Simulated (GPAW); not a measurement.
Runs of GPAW 26.7.0 on PtSe2 (Sudovikovite). The structure is trigonal, space group P-3m1 (No. 164). Conventional cell: a = 3.724 Å, b = 3.724 Å, c = 5.062 Å, α = 90.00°, β = 90.00°, γ = 120.00°. Pt (site symmetry -3m) has 6 Se at 2.49 Å as nearest neighbours. Se (site symmetry 3m) has 3 Pt at 2.49 Å as nearest neighbours. 

| task | level | potentials or basis | spin | cell | k mesh | band path | band points | spin axis theta (degrees) | spin axis phi (degrees) | soc after scf | gap on the mesh (eV) | pressure (GPa) | largest force (eV/Å) |
| --- | --- | --- | --- | --- | --- | --- | --- | --- | --- | --- | --- | --- | --- |
| band structure | RPBE | the program's PAW data sets (release 1.2.1) made for this functional, pw | SOC, no magnetisation | as given | 6 × 6 × 4 | GMKGALHA,LM,KH | 80 | 90 | 0 | second variation | - | (b) | 0.68 |
| relaxation of cell and atoms | BP86+D3 | PAW data sets generated in the run's folder for this functional, pw | off | relaxed to 2 GPa | 6 × 6 × 4 | - | - | - | - | - | none | 2.0 | - |
| single point | PBEsol | PAW data sets generated in the run's folder for this functional, pw | off | atoms moved at random, drawn with an rms of 0.05 Å | 8 × 8 × 5 | - | - | - | - | - | none | 2.1 | 1.96 |
| single point | PBEsol | PAW data sets generated in the run's folder for this functional, pw | off | as given | 8 × 8 × 5 | - | - | - | - | - | none | 2.2 | 0.37 |
| relaxation of cell and atoms | BLYP+D3 | PAW data sets generated in the run's folder for this functional, pw | off | relaxed to 10 GPa | 6 × 6 × 4 | - | - | - | - | - | none | 9.7 | 0.01 |
| band structure | AM05 | PAW data sets generated in the run's folder for this functional, pw | SOC, no magnetisation | as given | 6 × 6 × 4 | GMKGALHA,LM,KH | 60 | 54.7 | 45 | second variation | - | 2.0 | (a) |

Alike in all rows: cutoff (eV) 600; smearing fermi-dirac 0.05 eV.

Question: Estimate the missing entries.

Answer: (a) 0.21; (b) 10.1.

Caveats: spin-orbit coupling was added after a scalar SCF, so levels and gaps hold it while energy, forces, pressure and moments don't (some runs); this program's spin-orbit splittings come out too wide for heavy elements (some runs); the real-space grid changes only in steps as the cell moves (some runs); pairwise dispersion overbinds metals, which lowers pressure and volume (some runs).

A k mesh can miss the band edges, and rows without SOC leave out spin-orbit coupling on Pt, Se.

A gap of «none» marks a metal or a gap under the smearing width.

Wall time of the runs with 3 atoms in the input: AM05 band structure, 39 s; RPBE band structure, 45 s; BLYP+D3 cell relaxation, 75 s; PBEsol single point (2 runs), 44 s to 2.7 min each; BP86+D3 cell relaxation, 2.3 min. They ran on one thread of Arm Neoverse V2 or Intel Xeon 6975P-C (Granite Rapids). This isn't a like-for-like benchmark. The hosts were shared with other jobs.
